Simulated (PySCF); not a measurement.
## As: equation of state with PBE

Crystal: As.

```xyz
2
Lattice="1.8808 1.0859 3.5141 -1.8808 1.0859 3.5141 0.0000 -2.1718 3.5141" Properties=species:S:1:pos:R:3 pbc="T T T"
As    0.0000    0.0000    2.3825
As    0.0000    0.0000    8.1597
```

```
Program             : PySCF 2.14.0
Task                : equation of state
Functional          : PBE
Potentials or basis : DZVP-MOLOPT-SR/GTH-PBE (potentials made for PBE)
k mesh              : 6 × 6 × 6
Occupations         : fermi-dirac, width 0.05 eV
Spin                : no spin polarisation
```

```json
{
  "Equilibrium volume": "22.73 Å³/atom (rough: see the caveat)",
  "Bulk modulus at fixed shape and positions": "69 GPa (rough)"
}
```

Energy against volume, from the lowest point:
```
volume (Å³/atom)  energy (meV/atom)
          20.239              72.64
          20.669              47.92
          21.100              28.92
          21.530              15.11
          21.961               5.98
          22.392               1.08
          22.822               0.00
```

Wall time 12 min on 4 threads of AMD EPYC (Zen 3) (shared host).

Caveat: the minimum lies near or beyond the end of the volumes run; the cell was scaled at fixed shape and fractional positions, which overstates the stiffness of a crystal with free parameters, most of all of layers and chains; the basis of atomic orbitals isn't converged, which shifts pressures, moduli and gaps.
